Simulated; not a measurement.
**Ba2ZnSb2: reading a single point**

```
Ba Sb Zn
1.0
     0.00000    0.00000    7.07079
     7.17930   -3.65335    3.53540
     7.17930    3.65335   -3.53540
Ba Sb Zn
4 4 2
Direct
  0.29777 0.06494 0.66048
  0.70223 0.93506 0.33952
  0.20223 0.66048 0.06494
  0.79777 0.33952 0.93506
  0.29336 0.81765 0.40437
  0.70664 0.18235 0.59563
  0.20664 0.40437 0.81765
  0.79336 0.59563 0.18235
  0.25000 0.50000 0.50000
  0.75000 0.50000 0.50000
```

Level: PBE, no spin polarisation; 420 eV; 6×6×6 Γ-centred mesh; fermi-dirac occupations (width 0.1 eV); the program, fixed geometry.

Give the Bader charges.

Bader charges in e: Ba +1.25, Zn +0.11, Sb -1.31. In the mean Ba gives up most and Sb takes most.

Where is the largest force?

The largest is on Ba1 (and as large on other atoms): 0.13 eV/Å, components (0.09, -0.09, 0.00). It makes 31° with the line to a nearest neighbour, Zn9 at 3.43 Å, pointing towards it.

What do density and ELF say about some of the short contacts?

Sb–Zn at 2.82 Å: least valence density 0.27 e/Å³ and ELF 0.43 there. Ba–Zn at 3.43 Å: least valence density 0.08 e/Å³ and ELF 0.07 there. Ba–Sb at 3.61 Å: least valence density 0.11 e/Å³ and ELF 0.16 there, a closed-shell (ionic or weak) contact. These are pseudo-fields; inside the PAW spheres they differ from the all-electron ones.

What does the stress say?

The pressure is -0.6 GPa (compression positive), so with the atoms held at these fractions the cell would first shrink.

What is the band gap?

The gap is 0.40 eV, indirect (the least direct gap found is 0.56 eV).

Origin: a database entry at a rescaled volume. Caveats: no spin-orbit coupling, which can shift this gap by tenths of an eV.

Timing: the run behind this (10 atoms in its input) took 4.7 min (wall time) on one thread (processor not recorded). The program was a development build.
